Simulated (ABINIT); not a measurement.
A run of ABINIT 10.8.3 (patched build):

run.abi

```
# Pseudopotentials
pp_dirpath "./"
pseudos "I.upf, Cd.upf"

# Structure
acell 4.244 4.244 6.859 Angstrom
rprim
     1.0000000000     0.0000000000     0.0000000000
    -0.5000000000     0.8660254038     0.0000000000
     0.0000000000     0.0000000000     1.0000000000
ntypat 2
znucl 53 48
natom 3
typat 1 1 2
xred
     0.6666666667     0.3333333333     0.7508000000
     0.3333333333     0.6666666667     0.2492000000
     0.0000000000     0.0000000000     0.0000000000

# Plane-wave basis
ecut 53.0

# k points
kptopt 1
ngkpt 5 5 3
nshiftk 1
shiftk 0.0 0.0 0.0

# Exchange and correlation
ixc 11

# Bands and occupations
nband 21
occopt 3
tsmear 0.05 eV

# SCF cycle
nstep 100
tolvrs 1.0e-10

# Output
iomode 3
prtwf 0
prtden 0
prteig 0
prtebands 0
enunit 1
prtvol 2
```

Potentials or basis: PseudoDojo NC SR PBE v0.4.1 standard.

Command:

```console
$ abinit run.abi > log 2>&1
```

Hardware: 1 thread of Intel(R) Xeon(R) 6975P-C (Granite Rapids), on a shared host.

How long does it take, and how much memory?

It took 2.2 min on 1 thread of Intel(R) Xeon(R) 6975P-C (Granite Rapids), with other jobs on the host, peak memory 0.19 GiB. Counts: scf iterations 17, mpi ranks 1, k points 12, bands 21, plane waves 13330.
